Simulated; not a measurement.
Pressure against volume: Os

Space group P6_3/mmc (No. 194). a = 2.746 Å, b = 2.746 Å, c = 4.326 Å, α = 90.00°, β = 90.00°, γ = 120.00°
```csv
atom,site,symmetry,x,y,z
Os,2c,-6m2,0.3333,0.6667,0.2500
```

The runs use the primitive cell with vectors (2.746, 0.000, 0.000), (-1.373, 2.378, 0.000), (0.000, 0.000, 4.326) Å, to which the k mesh refers.

Structure from Materials Project entry mp-49 (possibly hypothetical), not relaxed further.

Spin–orbit coupling is left out, though it moves levels of the heavy atoms by tenths of an eV or more.

All numbers are computed: DFT, r2SCAN, all-electron LAPW, scalar-relativistic; DFT, r2SCAN, PAW with the program's default frozen-core files, scalar-relativistic.

For LAPW: a Γ-centred 15×15×9 k mesh, Fermi–Dirac smearing of 0.05 eV, basis error target 0.25 meV/atom, no spin polarisation. PAW takes a cutoff of 500 eV at this cell (files made with PBE, cores remade for this functional). The runs share mesh, smearing and spin set-up. Plane-wave (PAW) pressures include the program's estimate of the Pulay term.

The cell above is scaled evenly, with fractional coordinates and shape held.

```
V/V(cell)  V (Å³/atom)  P, LAPW (GPa)  P, PAW (GPa)  free energy over the lowest listed, PAW (meV/atom)
   0.9600       13.562          15.14         15.15                                                19.5
   0.9800       13.845           5.36          5.33                                                 1.5
   1.0000       14.127          -3.36         -3.41                                                 0.0
   1.0200       14.410         -11.12        -11.20                                                13.0
   1.0400       14.692         -18.02        -18.12                                                39.0
```

Q: What do Birch–Murnaghan fits to the pressures give?

A: LAPW: V0 = 14.01 Å³/atom, B0 = 427 GPa, B0′ = 4.8; PAW: V0 = 14.01 Å³/atom, B0 = 429 GPa, B0′ = 4.8.

PAW's V0 lies -0.01 % from the all-electron value and its B0 0.4 %. With shape and internal coordinates held, B0 is an upper bound to the relaxed modulus.

Time and hardware: 10 timed runs behind this (inputs of 2 atoms) took 9.2 s to 2.2 min of wall time each (median 62 s), on one thread (processor not recorded). The program was a development build.
